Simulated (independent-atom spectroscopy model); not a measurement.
Computed with TPP-2M (inelastic) and free-atom Dirac partial waves (elastic, transport); the effective attenuation length for overlayers is L = λ(1 − 0.738 ω) with albedo ω = λ/(λ + λ_tr). The TPP-2M gap parameter is mostly set to 0, which shortens the paths of insulators. Densities come from database cells, mostly DFT-relaxed, and some compounds are hypothetical. Electron energy 2000 eV.

Task: Which material comes closest to a target of 1.4 for elastic mean free path (nm)?
A. CdIn₂Se₄ (5.299 g/cm³)
B. Rb₂MnF₆ (3.769 g/cm³)
C. CsB₃H₈ (1.794 g/cm³)
D. CaPd₃O₄ (7.406 g/cm³)

Result: D. The values are CaPd₃O₄ 1.34; CdIn₂Se₄ 2.00; Rb₂MnF₆ 2.36; CsB₃H₈ 4.77.
